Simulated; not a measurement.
## YPd3: computed properties

Method: DFT PBEsol, scalar-relativistic, plane waves, PAW.

Cutoff 420 eV; k points 10×10×10 on the computed 4-atom cell (Γ-centred); Gaussian smearing, width 0.10 eV; no spin polarisation.

The structure is relaxed at this level of theory with its symmetry kept. Whether it is the stable form of this composition wasn't checked.

The structure is cubic, space group Pm-3m (No. 221). Conventional cell: a = 4.057 Å, b = 4.057 Å, c = 4.057 Å, α = 90.00°, β = 90.00°, γ = 90.00°. Around Y (site symmetry m-3m) lie 12 Pd at 2.87 Å. Pd (site symmetry 4/mmm) has 8 Pd at 2.87 Å and 4 Y at 2.87 Å as nearest neighbours.

```json
{
  "Volume per atom": "16.70 Å³",
  "Formation energy from the elements' standard states (uncorrected)": "-0.864 eV/atom",
  "Kohn–Sham band gap": "none (metal)",
  "Density of states at the Fermi level": "2.19 states/eV per cell",
  "Löwdin character within 0.5 eV of the Fermi level": "Pd 4d 64 %, Y 4d 17 %, Y 5s 10 %, unprojected 8 %",
  "Bulk modulus": "146 GPa",
  "Its pressure derivative": "4.9",
  "Bader charges (e)": "Y (1 in the cell) 1.62, Pd (3 in the cell) -0.54"
}
```

Run times: 11 of the runs behind this took 1.6 to 32 s of wall time each (median 2.1 s), on 1 to 4 threads of AMD EPYC 9R45 (Zen 5) or Arm Neoverse V1 (where recorded). Some hosts were shared, and the program was a development build.
